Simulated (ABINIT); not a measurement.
# HgS (Fm-3m) in ABINIT: further runs, part 2 of 2

ABINIT 10.8.3 (patched build). Earlier steps stand in the parts before.

## 5. Band structure, revPBE, spin-orbit coupling, no magnetisation

Input file run.abi:

```
# Datasets: ground state, then fixed potential
ndtset 2

# Pseudopotentials
pp_dirpath "./"
pseudos "Hg.GGA_PBE-JTH.xml, S.GGA_PBE-JTH.xml"

# Structure
acell 3*1.0
rprim
     0.0000000000     5.2737815282     5.2737815282
     5.2737815282     0.0000000000     5.2737815282
     5.2737815282     5.2737815282     0.0000000000
ntypat 2
znucl 80 16
natom 2
typat 1 2
xcart
     0.0000000000     0.0000000000     0.0000000000
     5.2737815282     5.2737815282     5.2737815282

# Plane-wave basis
ecut 20.0
pawecutdg 40.0

# Exchange and correlation
ixc 14

# Bands and occupations
occopt 3
tsmear 0.05 eV

# Spin
nspinor 2
nspden 1
pawspnorb 1

# SCF cycle
nstep 100

# Output
iomode 3
prtwf 0
prteig 0
prtebands 0
prtden1 1

# Dataset 1
kptopt1 4
ngkpt1 8 8 8
nshiftk1 1
shiftk1 0.0 0.0 0.0
nband1 26
tolvrs1 1.0e-9

# Dataset 2: bands along G-X-W-K-G-L-U-W-L-K
iscf2 -2
getden2 1
nband2 34
nbdbuf2 2
tolwfr2 1.0e-12
kptopt2 -9
ndivsm2 6
prteig2 1
kptbounds2
     0.0000000000     0.0000000000     0.0000000000
     0.5000000000     0.0000000000     0.5000000000
     0.5000000000     0.2500000000     0.7500000000
     0.3750000000     0.3750000000     0.7500000000
     0.0000000000     0.0000000000     0.0000000000
     0.5000000000     0.5000000000     0.5000000000
     0.6250000000     0.2500000000     0.6250000000
     0.5000000000     0.2500000000     0.7500000000
     0.5000000000     0.5000000000     0.5000000000
     0.3750000000     0.3750000000     0.7500000000
```

Potentials or basis: JTH PAW PBE v2.0.

Launch:

```console
$ abinit run.abi > log 2>&1
```

run.abo:

```text
.Version 10.8.3 of ABINIT
 DATASET    1 : space group F4 3 2 (#209); Bravais cF (face-center cubic)
================================================================================
 Values of the parameters that define the memory need for DATASET  1.
     intxc =       0    ionmov =       0      iscf =      17    lmnmax =      18
     lnmax =       6     mgfft =      30  mpssoang =       3    mqgrid =    3001
     natom =       2  nloc_mem =       2    nspden =       1   nspinor =       2
    nsppol =       1      nsym =      24    n1xccc =       1    ntypat =       2
    occopt =       3   xclevel =       2
       mpw =        1283          nfft =       27000          nkpt =          32
 PAW method is used; the additional fine FFT grid is defined by:
   mgfftf=        45    nfftf =     91125
================================================================================
================================================================================

 DATASET    2 : space group F4 3 2 (#209); Bravais cF (face-center cubic)
================================================================================
 Values of the parameters that define the memory need for DATASET  2.
     intxc =       0    ionmov =       0      iscf =      -2    lmnmax =      18
     lnmax =       6     mgfft =      30  mpssoang =       3    mqgrid =    3001
     natom =       2  nloc_mem =       2    nspden =       1   nspinor =       2
    nsppol =       1      nsym =      24    n1xccc =       1    ntypat =       2
    occopt =       3   xclevel =       2
       mpw =        1279          nfft =       27000          nkpt =         103
 PAW method is used; the additional fine FFT grid is defined by:
   mgfftf=        45    nfftf =     91125
================================================================================
================================================================================

--------------------------------------------------------------------------------
------------- Echo of variables that govern the present computation ------------
[... 1621 lines left out ...]
 length scales=  1.000000000000  1.000000000000  1.000000000000 bohr
              =  0.529177210544  0.529177210544  0.529177210544 angstroms
 Eigenvalues (hartree) for nkpt= 103  k points:
 kpt#   1, nband= 34, wtk=  1.00000, kpt=  0.0000  0.0000  0.0000 (reduced coord)
  -0.31701   -0.31701   -0.10008   -0.10008   -0.10008   -0.10008   -0.03489   -0.03489
  -0.03461   -0.03461   -0.03461   -0.03461    0.11512    0.11512    0.12327    0.12327
   0.12327    0.12327    0.13578    0.13578    0.50615    0.50615    0.51519    0.51519
   0.51519    0.51519    0.52350    0.52350    0.57294    0.57294    0.59791    0.59791
   0.59791    0.59791
 kpt#   2, nband= 34, wtk=  1.00000, kpt=  0.0294  0.0000  0.0294 (reduced coord)
  -0.31665   -0.31665   -0.10017   -0.10017   -0.10007   -0.10007   -0.03499   -0.03499
  -0.03488   -0.03488   -0.03458   -0.03458    0.10959    0.10959    0.11855    0.11855
   0.12308    0.12308    0.14748    0.14748    0.49600    0.49600    0.51192    0.51192
   0.52083    0.52083    0.52239    0.52239    0.57820    0.57820    0.58312    0.58312
   0.60124    0.60124
 kpt#   3, nband= 34, wtk=  1.00000, kpt=  0.0588  0.0000  0.0588 (reduced coord)
  -0.31558   -0.31558   -0.10045   -0.10045   -0.10005   -0.10005   -0.03608   -0.03608
  -0.03492   -0.03492   -0.03445   -0.03445    0.09739    0.09739    0.11699    0.11699
   0.12252    0.12252    0.16546    0.16546    0.48080    0.48080    0.50364    0.50364
   0.51521    0.51521    0.52224    0.52224    0.57160    0.57160    0.59106    0.59106
[... 587 lines left out ...]
   0.45960    0.45960    0.56244    0.56244    0.60968    0.60968    0.70068    0.70068
   0.74742    0.74742
 kpt# 102, nband= 34, wtk=  1.00000, kpt=  0.3875  0.3875  0.7250 (reduced coord)
  -0.27898   -0.27898   -0.10331   -0.10331   -0.08841   -0.08841   -0.04901   -0.04901
  -0.03108   -0.03108   -0.02190   -0.02190    0.01564    0.01564    0.04532    0.04532
   0.11903    0.11903    0.20759    0.20759    0.39413    0.39413    0.44998    0.44998
   0.46891    0.46891    0.55520    0.55520    0.61306    0.61306    0.70830    0.70830
   0.76371    0.76394
 kpt# 103, nband= 34, wtk=  1.00000, kpt=  0.3750  0.3750  0.7500 (reduced coord)
  -0.27951   -0.27951   -0.10266   -0.10266   -0.08664   -0.08664   -0.04704   -0.04704
  -0.02966   -0.02966   -0.01919   -0.01919    0.02139    0.02139    0.03543    0.03543
   0.11262    0.11262    0.19731    0.19731    0.40047    0.40047    0.45645    0.45645
   0.47839    0.47839    0.55028    0.55028    0.61887    0.61887    0.70760    0.70760
   0.76428    0.76439

== END DATASET(S) ==============================================================
================================================================================

 -outvars: echo values of variables after computation  --------
            acell      1.0000000000E+00  1.0000000000E+00  1.0000000000E+00 Bohr
           etotal1    -5.2479006546E+01
            fcart1    -0.0000000000E+00 -0.0000000000E+00 -0.0000000000E+00
                      -0.0000000000E+00 -0.0000000000E+00 -0.0000000000E+00
            rprim      0.0000000000E+00  5.2737815282E+00  5.2737815282E+00
                       5.2737815282E+00  0.0000000000E+00  5.2737815282E+00
                       5.2737815282E+00  5.2737815282E+00  0.0000000000E+00
           strten1    -2.3028040445E-05 -2.3028040445E-05 -2.3028040445E-05
                       0.0000000000E+00  0.0000000000E+00  0.0000000000E+00
           xangst      0.0000000000E+00  0.0000000000E+00  0.0000000000E+00
                       2.7907649981E+00  2.7907649981E+00  2.7907649981E+00
             xred      0.0000000000E+00  0.0000000000E+00  0.0000000000E+00
                       5.0000000000E-01  5.0000000000E-01  5.0000000000E-01
 Calculation completed.
```

Hardware: 1 thread of Arm Neoverse V2, shared host.

Results:

```
Free energy                                           : -1428.0265 eV
Pressure                                              : 0.7 GPa
Band gap on the k mesh                                : none (metal or under the smearing width)
Valence electrons inside the program's atomic spheres : Hg 9.87; S 3.49
```

Levels at the corners of the path, in eV from the Fermi level:
```tsv
point	band 15	band 16	band 17	band 18	band 19	band 20	band 21	band 22
Γ	-1.18	-1.18	-1.18	-1.18	-0.84	-0.84	9.23	9.23
X	-2.58	-2.58	-2.36	-2.36	-1.60	-1.60	6.76	6.76
W	-3.26	-3.26	-3.15	-3.15	2.14	2.14	6.12	6.12
K	-3.57	-3.57	-1.47	-1.47	0.83	0.83	6.36	6.36
Γ	-1.18	-1.18	-1.18	-1.18	-0.84	-0.84	9.23	9.23
L	0.06	0.06	0.16	0.16	3.10	3.10	4.72	4.72
U	-3.57	-3.57	-1.47	-1.47	0.83	0.83	6.36	6.36
W	-3.26	-3.26	-3.15	-3.15	2.14	2.14	6.12	6.12
L	0.06	0.06	0.16	0.16	3.10	3.10	4.72	4.72
K	-3.57	-3.57	-1.47	-1.47	0.83	0.83	6.36	6.36
```

Caveat: the PAW data sets were made with another functional, which shifts forces and pressure a little.

## 6. The runs side by side

| level | spin | gap on the mesh (eV) | pressure (GPa) |
| --- | --- | --- | --- |
| rPW86PBE | SOC, no magnetisation | none | 3.7 |
| revPBE | off | none | 1.2 |
| AM05 | SOC, no magnetisation | none | -4.8 |
| revPBE | SOC, no magnetisation | none | 0.7 |

Alike in all rows: task band structure; potentials or basis JTH PAW PBE v2.0; cell as given; k mesh 8 × 8 × 8; cutoff (eV) 544; smearing fermi-dirac 0.05 eV.

The pressure there spans -4.8 GPa (AM05) to 3.7 GPa (rPW86PBE); a positive pressure means that this level wants a larger cell, a negative one a smaller.

Caveats: the PAW data sets were made with another functional, which shifts forces and pressure a little; spin-orbit coupling is left out, which moves the levels of the heavy elements (some runs).

Total energies depend on the potentials used, so only differences within one code and one set of settings carry meaning.
